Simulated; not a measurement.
**Te2Pd (Merenskyite): equation of state with PBE**

Crystal: Te2Pd (Merenskyite).

```xyz
3
Lattice="4.0365 0.0000 0.0000 -2.0183 3.4957 0.0000 0.0000 0.0000 5.1262" Properties=species:S:1:pos:R:3 pbc="T T T"
Te    2.0183    1.1652    3.8446
Te    0.0000    2.3305    1.2815
Pd    0.0000    0.0000    0.0000
```

```
Program             : unnamed code
Task                : equation of state
Functional          : PBE
Potentials or basis : built-in PAW
Cutoff              : 420 eV
Density cutoff      : 1680 eV
k mesh              : 8 × 8 × 5
Occupations         : fermi-dirac, width 0.05 eV
Spin                : no spin polarisation
```

```yaml
Equilibrium_volume: "25.94 Å³/atom (rough: see the caveat)"
Bulk_modulus_at_fixed_shape_and_positions: 78 GPa (rough)
```

Energy against volume, from the lowest point:
```csv
volume (Å³/atom),energy (meV/atom)
22.664,130.86
23.147,90.86
23.629,59.22
24.111,35.07
24.593,17.60
25.075,6.13
25.558,0.00
```

All runs of the series together: 18 s on 2 threads of Arm Neoverse V1, on a shared host.

Caveat: the minimum lies near or beyond the end of the volumes run; the cell was scaled at fixed shape and fractional positions, which overstates the stiffness of a crystal with free parameters, most of all of layers and chains. The run has no spin-orbit coupling, so splittings on Te are missing.
